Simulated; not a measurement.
## Property card for PbClF

Theory: DFT PBE+D3(BJ), scalar-relativistic, plane waves, PAW.

Settings: cutoff 420 eV, Γ-centred mesh 6×6×4 on the computed 6-atom cell, Gaussian smearing of 0.02 eV; no spin polarisation.

The structure is relaxed at this level of theory with its symmetry kept. Whether it is the stable form of this composition wasn't checked.

```yaml
crystal:
  lattice:
    - [4.11279, 0.00000, 0.00000]
    - [0.00000, 4.11279, 0.00000]
    - [0.00000, 0.00000, 7.24764]
  atoms:
    - { symbol: Pb, position: [0.00000, 0.50000, 0.20796] }
    - { symbol: Pb, position: [0.50000, 0.00000, 0.79204] }
    - { symbol: Cl, position: [0.00000, 0.50000, 0.64577] }
    - { symbol: Cl, position: [0.50000, 0.00000, 0.35423] }
    - { symbol: F, position: [0.00000, 0.00000, 0.00000] }
    - { symbol: F, position: [0.50000, 0.50000, 0.00000] }
```

| Property | Result |
| --- | --- |
| Space group | P4/nmm (No. 129) |
| Volume per atom | 20.43 Å³ |
| Kohn–Sham band gap | 3.52 eV, direct at Z |
| Löwdin character of the top 1 eV of the valence band | Cl 3p 76 %, F 2p 12 %, Pb 6s 9 % |
| Löwdin character of the lowest 1 eV of the conduction band | Pb 6p 77 %, unprojected 4 % |
| Electron masses at the edge by Cartesian direction of the standard setting (m_e; degenerate bands sorted by energy; no spin-orbit coupling) | x: 0.53; y: 0.53; z: 0.34 |
| Hole masses at the edge by Cartesian direction of the standard setting (m_e; degenerate bands sorted by energy; no spin-orbit coupling) | x: 1.7; y: 1.7; z: 1.6 |
| Bulk modulus | 50 GPa |
| Its pressure derivative | 6.6 |
| Electronic dielectric constant xx, yy, zz of the standard setting (independent particles) | 5.2, 5.2, 4.7 |
| Bader charges (e) | Pb (2 in the cell) 1.45, Cl (2 in the cell) -0.68, F (2 in the cell) -0.77 |

Spin-orbit coupling is left out, which matters for the bands of heavy elements.

Cost: 12 runs of about 11 core-minutes in all, on Arm Neoverse V1 (shared hosts).